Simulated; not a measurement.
Runs of the program on TiSi2. Symmetry: Fddd, No. 70, orthorhombic system. Conventional cell: a = 4.779 Å, b = 8.235 Å, c = 8.526 Å, α = 90.00°, β = 90.00°, γ = 90.00°. Ti (site symmetry 222) has 10 Si at 2.55 to 2.78 Å as nearest neighbours. Si (site symmetry 2) has 5 Si at 2.52 to 2.79 Å and 5 Ti at 2.55 to 2.78 Å as nearest neighbours. The cell is a database's computed one.

| level | cell | target pressure (GPa) | gap on the mesh (eV) | pressure (GPa) | relaxed volume (Å³/atom) |
| --- | --- | --- | --- | --- | --- |
| LDA | relaxed to 20 GPa | 20 | none | 20.0 | - |
| LDA | relaxed | - | none | 0.0 | (a) |
| PBEsol | relaxed | - | none | 0.0 | 13.78 |
| LDA | relaxed to 10 GPa | 10 | none | 10.0 | - |
| LDA | relaxed to 30 GPa | 30 | none | 30.0 | - |

Alike in all rows: task relaxation of cell and atoms; potentials or basis built-in PAW; no spin polarisation; k mesh 5 × 5 × 5; cutoff (eV) 420; smearing fermi-dirac 0.05 eV.

Problem. Estimate the missing entries.

Solution. (a) 13.49.

Caveats: the plane-wave basis is chosen anew once the cell has moved, so the energies of steps on either side of that aren't comparable; the PAW data sets come from PBE, with cores solved anew for the run's functional, which leaves a small shift of forces and pressure; the volume moved by over 15 % (some runs).

A gap of «none» marks a metal or a gap under the smearing width.

Runs at the PBE level aren't shown here.

Wall time of the runs with 6 atoms in the input: PBEsol cell relaxation, 10 s; LDA cell relaxation (4 runs), 11 to 17 s each. They ran on 2 threads of Arm Neoverse V2. Launch command: `dft run input.yaml --threads 2 --pin off --max-ram 5632MiB --backend cpu --events-out ev --progress --plain --runs-dir out`. Each time covers all that its run computed. The hosts were shared, so the times are rough. The program was a development build.
